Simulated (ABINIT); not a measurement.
# TiP (P6_3/mmc) in ABINIT: phonons with LDA

Aim: the phonons of TiP with LDA.

Program: ABINIT 10.8.3 (patched build). These are calculated values, not measurements. Logs are shortened: lines on timing, memory, paths and dates and some standing lists are left out, and cuts for length are marked. The log counts tension as positive stress, the text compression.

### 1 The undisturbed crystal

The structure is hexagonal, space group P6_3/mmc (No. 194). The conventional cell has a = 4.234 Å, b = 4.234 Å, c = 4.871 Å, α = 90.00°, β = 90.00°, γ = 120.00°. Ti (site symmetry -6m2) is surrounded by 5 P at 2.44 Å. P (site symmetry -6m2) is surrounded by 5 Ti at 2.44 Å.

The cell comes from a database or a generator and needn't be the stable form of this composition.

### 2 Phonons, LDA (cell relaxed at zero pressure by an earlier run)

The input, run.abi:

```
ndtset 2

pp_dirpath "./"
pseudos "Ti.upf, P.upf"

acell 7.8416859315 7.8416859154 9.0267876461
rprim
     1.0000000000     0.0000000000     0.0000000000
    -0.4999999998     0.8660254039     0.0000000000
     0.0000000000     0.0000000000     1.0000000000
ntypat 2
znucl 22 15
natom 4
typat 1 1 2 2
chkprim 0
chksymtnons 0
tolsym 1.0e-6
xred
            1/3            2/3            1/4
            2/3            1/3            3/4
            2/3            1/3            1/4
            1/3            2/3            3/4

ecut 42.0
ecutsm 0.5

ngkpt 6 6 4
nshiftk 1
shiftk 0.0 0.0 0.5

ixc 7

nband 25
occopt 3
tsmear 0.05 eV

nstep 80

prteig 0
prtebands 0
prtwf 0
prtden 0
prtpot 0

kptopt1 1
tolvrs1 1.0e-15
prtwf1 1
tolwfr1 1.0e-14
nbdbuf1 4
nline1 6

rfphon2 1
rfatpol2 1 4
rfdir2 1 1 1
getwfk2 1
kptopt2 2
nqpt2 1
qpt2 0.0 0.0 0.0
tolvrs2 1.0e-9
```

The input, mrgddb.in:

```
merged_DDB
TiP
2
runo_DS1_DDB
runo_DS2_DDB
```

The input, anaddb.abi:

```
ddb_filepath "merged_DDB"
output_file "anaddb.abo"
outdata_prefix "ana"
asr 2
chneut 0
dipdip 0
dieflag 0
enunit 0
eivec 0
nph1l 1
qph1l 0.0 0.0 0.0 1.0
```

Potentials or basis: PseudoDojo NC SR LDA v0.4.1 standard.

Run with:

```sh
$ mpirun --bind-to none -np 4 abinit run.abi > log 2>&1
$ mrgddb < mrgddb.in > mrgddb.log 2>&1
$ anaddb anaddb.abi > anaddb.log 2>&1
```

run.abo:

```text
.Version 10.8.3 of ABINIT
 DATASET    1 : space group P6_3/m m c (#194); Bravais hP (primitive hexag.)
================================================================================
 Values of the parameters that define the memory need for DATASET  1.
     intxc =       0    ionmov =       0      iscf =       7    lmnmax =       6
     lnmax =       6     mgfft =      54  mpssoang =       3    mqgrid =    3001
     natom =       4  nloc_mem =       1    nspden =       1   nspinor =       1
    nsppol =       1      nsym =      24    n1xccc =    2501    ntypat =       2
    occopt =       3   xclevel =       1
       mpw =        6279          nfft =      124416          nkpt =          14
================================================================================
================================================================================

 DATASET    2 : space group P6_3/m m c (#194); Bravais hP (primitive hexag.)
================================================================================
 Values of the parameters that define the memory need for DATASET  2 (RF).
     intxc =       0      iscf =       7    lmnmax =       6     lnmax =       6
     mgfft =      54  mpssoang =       3    mqgrid =    3001     natom =       4
  nloc_mem =       1    nspden =       1   nspinor =       1    nsppol =       1
      nsym =      24    n1xccc =    2501    ntypat =       2    occopt =       3
   xclevel =       1
      nfft =      124416          nkpt =          72
================================================================================
================================================================================

--------------------------------------------------------------------------------
------------- Echo of variables that govern the present computation ------------
--------------------------------------------------------------------------------
 -outvars: echo values of preprocessed input variables --------
            acell      7.8416859315E+00  7.8416859154E+00  9.0267876461E+00 Bohr
              amu      4.78800000E+01  3.09737620E+01
          chkprim           0
      chksymtnons           0
             ecut      4.20000000E+01 Hartree
           ecutsm      5.00000000E-01 Hartree
           getwfk1          0
           getwfk2          1
              ixc           7
           jdtset        1    2
                       outvar_i_n : Printing only first  50 k-points.
           kptopt1          1
           kptopt2          2
         kptrlatt        6    0    0      0    6    0      0    0    4
          kptrlen      3.61071506E+01
            natom           4
            nband1         25
            nband2         25
           nbdbuf1          4
           nbdbuf2          2
           ndtset           2
            ngfft          48      48      54
             nkpt1         14
             nkpt2         72
            nline1          6
            nline2          4
             nqpt1          0
             nqpt2          1
            nstep          80
             nsym          24
           ntypat           2
                       prtocc : prtvol=0, do not print more k-points.
           occopt           3
        optdriver1          0
        optdriver2          1
           prtden           0
        prtebands           0
           prteig           0
            prtwf1          1
            prtwf2          0
           rfphon1          0
           rfphon2          1
            rprim      1.0000000000E+00  0.0000000000E+00  0.0000000000E+00
                      -4.9999999980E-01  8.6602540390E-01  0.0000000000E+00
                       0.0000000000E+00  0.0000000000E+00  1.0000000000E+00
           shiftk      0.00000000E+00  0.00000000E+00  5.00000000E-01
          spgroup         194
           tolsym      1.00000000E-06
           tolvrs1     1.00000000E-15
           tolvrs2     1.00000000E-09
           tolwfr1     1.00000000E-14
           tolwfr2     0.00000000E+00
           tsmear      1.83746611E-03 Hartree
            typat      1  1  2  2
                       outvars : Printing only first  50 k-points.
           xangst      3.3932033263E-09  2.3957966251E+00  1.1941925767E+00
                       2.0748207453E+00  1.1978983125E+00  3.5825777301E+00
                       2.0748207453E+00  1.1978983125E+00  1.1941925767E+00
                       3.3932033263E-09  2.3957966251E+00  3.5825777301E+00
            xcart      6.4122249761E-09  4.5273994748E+00  2.2566969115E+00
                       3.9208429690E+00  2.2636997374E+00  6.7700907346E+00
[... 137 lines left out ...]
    1      -0.000000000000     -0.000000000000      0.000000000000
    2       0.000000000000     -0.000000000000      0.000000000000
    3       0.000000000000     -0.000000000000      0.000000000000
    4      -0.000000000000      0.000000000000      0.000000000000

 cartesian coordinates (angstrom) at end:
    1      0.00000000339320     2.39579662507230     1.19419257668406
    2      2.07482074529325     1.19789831253615     3.58257773005218
    3      2.07482074529325     1.19789831253615     1.19419257668406
    4      0.00000000339320     2.39579662507230     3.58257773005218

 cartesian forces (hartree/bohr) at end:
    1      0.00000000000000     0.00000000000000    -0.00000000000000
    2     -0.00000000000000    -0.00000000000000    -0.00000000000000
    3     -0.00000000000000     0.00000000000000    -0.00000000000000
    4      0.00000000000000    -0.00000000000000    -0.00000000000000
 frms,max,avg= 4.1438440E-26 8.7904206E-26   0.000E+00  0.000E+00  0.000E+00 h/b

 cartesian forces (eV/Angstrom) at end:
    1      0.00000000000000     0.00000000000000    -0.00000000000000
    2     -0.00000000000000    -0.00000000000000    -0.00000000000000
    3     -0.00000000000000     0.00000000000000    -0.00000000000000
    4      0.00000000000000    -0.00000000000000    -0.00000000000000
 frms,max,avg= 2.1308503E-24 4.5202160E-24   0.000E+00  0.000E+00  0.000E+00 e/A
 length scales=  7.841685931500  7.841685915400  9.026787646100 bohr
              =  4.149641487193  4.149641478674  4.776770306736 angstroms
 Fermi (or HOMO) energy (hartree) =   0.28254   Average Vxc (hartree)=  -0.39665
 Eigenvalues (hartree) for nkpt=  14  k points:
 kpt#   1, nband= 25, wtk=  0.01389, kpt=  0.0000  0.0000  0.1250 (reduced coord)
  -1.79298   -1.79219   -0.93535   -0.93498   -0.93498   -0.93304   -0.93304   -0.93058
  -0.16000   -0.08313    0.12785    0.15443    0.15443    0.17231    0.17231    0.25424
   0.26742    0.26742    0.33071    0.33771    0.33771    0.41040    0.41581    0.41581
   0.45460
      occupation numbers for kpt#   1
   2.00000    2.00000    2.00000    2.00000    2.00000    2.00000    2.00000    2.00000
   2.00000    2.00000    2.00000    2.00000    2.00000    2.00000    2.00000    2.00000
   1.99947    1.99947    0.00000    0.00000    0.00000    0.00000    0.00000    0.00000
   0.00000
 prteigrs : prtvol=0 or 1, do not print more k-points.

--- !EnergyTerms
iteration_state     : {dtset: 1, }
comment             : Components of total free energy in Hartree
kinetic             :  5.24185911875104E+01
hartree             :  3.43128558829106E+01
xc                  : -2.15212352276161E+01
Ewald energy        : -8.76898456896730E+01
psp_core            :  3.09442161352545E+00
local_psp           : -1.16096849786051E+02
non_local_psp       :  2.73780797165012E+00
internal            : -1.32744254047743E+02
'-kT*entropy'       : -5.79128817207653E-04
total_energy        : -1.32744833176561E+02
total_energy_eV     : -3.61217092772570E+03
band_energy         : -1.63664964895860E+01
...

 Cartesian components of stress tensor (hartree/bohr^3)
  sigma(1 1)= -2.12671212E-06  sigma(3 2)=  0.00000000E+00
  sigma(2 2)= -2.12668742E-06  sigma(3 1)=  0.00000000E+00
  sigma(3 3)=  2.26533950E-05  sigma(2 1)= -9.11408619E-12

-Cartesian components of stress tensor (GPa)         [Pressure= -1.8045E-01 GPa]
- sigma(1 1)= -6.25700309E-02  sigma(3 2)=  0.00000000E+00
- sigma(2 2)= -6.25693040E-02  sigma(3 1)=  0.00000000E+00
- sigma(3 3)=  6.66485891E-01  sigma(2 1)= -2.68145674E-07

================================================================================
== DATASET  2 ==================================================================

--- !DatasetInfo
iteration_state: {dtset: 2, }
dimensions: {natom: 4, nkpt: 72, mband: 25, nsppol: 1, nspinor: 1, nspden: 1, mpw: 6279, }
cutoff_energies: {ecut:  42.0, pawecutdg:  -1.0, }
electrons: {nelect:   3.40000000E+01, charge:   0.00000000E+00, occopt:   3.00000000E+00, tsmear:   1.83746611E-03, }
meta: {optdriver: 1, rfphon: 1, }
...

 mkfilename : getwfk/=0, take file _WFK from output of DATASET   1.

 Exchange-correlation functional for the present dataset will be:
  LDA: Perdew-Wang 92 LSD fit to Ceperley-Alder data - ixc=7
  J.P.Perdew and Y.Wang, PRB 45, 13244 (1992)

 Real(R)+Recip(G) space primitive vectors, cartesian coordinates (Bohr,Bohr^-1):
 R(1)=  7.8416859  0.0000000  0.0000000  G(1)=  0.1275236  0.0736258  0.0000000
 R(2)= -3.9208430  6.7910992  0.0000000  G(2)=  0.0000000  0.1472516  0.0000000
 R(3)=  0.0000000  0.0000000  9.0267876  G(3)=  0.0000000  0.0000000  0.1107814
 Unit cell volume ucvol=  4.8070954E+02 bohr^3
 Angles (23,13,12)=  9.00000000E+01  9.00000000E+01  1.20000000E+02 degrees
 setup1 : take into account q-point for computing boxcut.

 getcut: wavevector=  0.0000  0.0000  0.0000  ngfft=  48  48  54
         ecut(hartree)=     42.000   => boxcut(ratio)=   2.05055
--------------------------------------------------------------------------------

 ==>  initialize data related to q vector <==

 The list of irreducible perturbations for this q vector is:
    1)    idir= 1    ipert=   1
    2)    idir= 3    ipert=   1
    3)    idir= 1    ipert=   3
    4)    idir= 3    ipert=   3

================================================================================
[... 235 lines left out ...]
 2DEtotal=    0.1446429462E+02 Ha. Also 2DEtotal=    0.393593507580E+03 eV
    (2DErelax=   -3.2069358449E+02 Ha. 2DEnonrelax=    3.3515787910E+02 Ha)
    (  non-var. 2DEtotal :    1.4464295655E+01 Ha)

================================================================================

 ---- first-order wavefunction calculations are completed ----

 ==> Compute Derivative Database <==

  Dynamical matrix, in cartesian coordinates,
   if specified in the inputs, asr has been imposed
     j1       j2             matrix element
  dir pert dir pert     real part    imaginary part

   1    1   1    1         0.1277362561        -0.0000000000
   1    1   1    2        -0.0233946752         0.0000000000
   1    1   1    3        -0.0970439283        -0.0000000000
   1    1   1    4        -0.0072976526         0.0000000000
[... 51 lines left out ...]
   3    4   3    1        -0.1325867189         0.0000000000
   3    4   3    2        -0.0304724277         0.0000000000
   3    4   3    3        -0.0144580658         0.0000000000
   3    4   3    4         0.1775172124        -0.0000000000

  Phonon wavevector (reduced coordinates) :  0.00000  0.00000  0.00000
 Phonon energies in Hartree :
   0.000000E+00  0.000000E+00  0.000000E+00  7.410849E-04  8.831599E-04
   8.831600E-04  1.744562E-03  1.744562E-03  1.857182E-03  1.857182E-03
   2.035265E-03  2.180870E-03
 Phonon frequencies in cm-1    :
   0.000000E+00  0.000000E+00  0.000000E+00  1.626493E+02  1.938312E+02
   1.938312E+02  3.828870E+02  3.828870E+02  4.076043E+02  4.076043E+02
   4.466890E+02  4.786455E+02

== END DATASET(S) ==============================================================
================================================================================

 -outvars: echo values of variables after computation  --------
            acell      7.8416859315E+00  7.8416859154E+00  9.0267876461E+00 Bohr
           etotal1    -1.3274483318E+02
           etotal2     1.4464294616E+01
            fcart1     8.7904206206E-26  6.0901820532E-26 -0.0000000000E+00
                      -7.0323364965E-26 -3.0450910229E-26 -0.0000000000E+00
                      -3.5161682483E-26  1.0150303493E-26 -0.0000000000E+00
                       1.7580841241E-26 -4.0601213796E-26 -0.0000000000E+00
            fcart2     0.0000000000E+00  0.0000000000E+00  0.0000000000E+00
                       0.0000000000E+00  0.0000000000E+00  0.0000000000E+00
                       0.0000000000E+00  0.0000000000E+00  0.0000000000E+00
                       0.0000000000E+00  0.0000000000E+00  0.0000000000E+00
            rprim      1.0000000000E+00  0.0000000000E+00  0.0000000000E+00
                      -4.9999999980E-01  8.6602540390E-01  0.0000000000E+00
                       0.0000000000E+00  0.0000000000E+00  1.0000000000E+00
           strten1    -2.1267121242E-06 -2.1266874175E-06  2.2653394994E-05
                       0.0000000000E+00  0.0000000000E+00 -9.1140861943E-12
           strten2     0.0000000000E+00  0.0000000000E+00  0.0000000000E+00
                       0.0000000000E+00  0.0000000000E+00  0.0000000000E+00
           xangst      3.3932033263E-09  2.3957966251E+00  1.1941925767E+00
                       2.0748207453E+00  1.1978983125E+00  3.5825777301E+00
                       2.0748207453E+00  1.1978983125E+00  1.1941925767E+00
                       3.3932033263E-09  2.3957966251E+00  3.5825777301E+00
             xred      3.3333333333E-01  6.6666666667E-01  2.5000000000E-01
                       6.6666666667E-01  3.3333333333E-01  7.5000000000E-01
                       6.6666666667E-01  3.3333333333E-01  2.5000000000E-01
                       3.3333333333E-01  6.6666666667E-01  7.5000000000E-01
 Calculation completed.
```

It took 2.3 min on 4 MPI ranks of AMD EPYC 9R45 (Zen 5), shared host; peak memory 0.68 GiB.

Results:

```yaml
Free_energy: -3612.1709 eV
Pressure: -0.2 GPa
Highest_phonon_frequency_at_Γ_LO-TO_splitting_left_out: 479 cm⁻¹
```

Phonon frequencies in cm⁻¹ (negative: imaginary):
```csv
q point,frequencies
"(0.000, 0.000, 0.000)",0 0 0 163 194 194 383 383 408 408 447 479
```

Caveat: the mesh is coarse for a metal's response.
